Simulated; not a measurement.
# ZrCl₄: from a guess to a relaxed structure

The calculation used an electronic-structure code, DFT PBE, scalar-relativistic, plane waves, PAW. Cutoff 420 eV, Gaussian smearing, Γ-centred meshes. Cell and atoms relax first on a coarse mesh, the cell is then made exact in the group found at 0.06 to 0.08 Å, and last on a converged mesh; the steps can't lower the symmetry of their start. No spin polarisation.

Recipe of this trial structure of ZrCl₄: random cell by space group and Wyckoff sites (Pmm2, No. 25). Its size is a rough estimate.

```cif
data_structure
_symmetry_space_group_name_H-M 'P 1'
_symmetry_Int_Tables_number 1
_cell_length_a 4.2236
_cell_length_b 8.3025
_cell_length_c 4.5324
_cell_angle_alpha 90.000
_cell_angle_beta 90.000
_cell_angle_gamma 90.000
_cell_volume 158.94
loop_
_atom_site_label
_atom_site_type_symbol
_atom_site_fract_x
_atom_site_fract_y
_atom_site_fract_z
_atom_site_occupancy
Zr1 Zr 0.00000 0.50000 0.37919 1
Cl1 Cl 0.00000 0.73515 0.47294 1
Cl2 Cl 0.00000 0.26485 0.47294 1
Cl3 Cl 0.50000 0.33982 0.33150 1
Cl4 Cl 0.50000 0.66018 0.33150 1
```

Energies over the elements count from the elements' standard structures at the same level (Cl₂ as a molecule), with no fitted energy shifts.

Task: Which structure results?

Result: The symmetry stays Pmm2 (No. 25). The volume per atom grows by 12.8 %, from 31.8 to 35.9 Å³. The shortest distance goes from 2.00 Å (Zr–Cl) to 2.35 Å (Zr–Cl). The end is written in a standard setting, so origin, axes and order of atoms can differ from the start's. Conventional cell: a = 3.736 Å, b = 7.461 Å, c = 6.431 Å. Zr is surrounded by 2 Cl at 2.35 Å and 4 Cl at 2.61 Å; Cl on its first site is surrounded by 1 Zr at 2.35 Å; around Cl on its second site lie 2 Zr at 2.61 Å.

Space group Pmm2 (No. 25). a = 3.736 Å, b = 7.461 Å, c = 6.431 Å, α = 90.00°, β = 90.00°, γ = 90.00°
```json
{"atom": "Zr", "site": "1b", "symmetry": "mm2", "x": "0.0000", "y": "0.5000", "z": "0.3554"}
{"atom": "Cl", "site": "2g", "symmetry": "m..", "x": "0.0000", "y": "0.7185", "z": "0.6190"}
{"atom": "Cl", "site": "2h", "symmetry": "m..", "x": "0.5000", "y": "0.2968", "z": "0.1973"}
```

Task: How does it come out in energy, and is it a metal?

Result:

| Quantity | Value |
| --- | --- |
| Formation energy | −1.720 eV/atom |
| Gap on the 6×4×4 mesh of the 5-atom cell | 2.59 eV |

The last run used Gaussian smearing of 0.02 eV. No dispersion correction is applied, so the spacing and binding between layers, chains or molecules are poorly described. Kohn–Sham gaps at this level usually fall short of measured ones. A structure relaxed within its symmetry needn't be a true minimum. Another cell of the same search, in I-43m, lies 94 meV/atom lower, so this cell isn't the stable form at this level. A cell as deposited in COD, relaxed alike (P2/c), lies 53 meV/atom below the lowest cell that the search refined.

Cost: 4 of the runs behind this (PBE cell relaxation; inputs of 5 to 10 atoms) took 8 s to 3.4 min of wall time each, on one thread of Arm Neoverse V1. Launch command: `dft run input.yaml --threads 1 --pin off --max-ram 2560MiB --backend cpu --events-out ev --progress --plain --runs-dir out`. The hosts were shared, so the times are rough. The program was a development build.
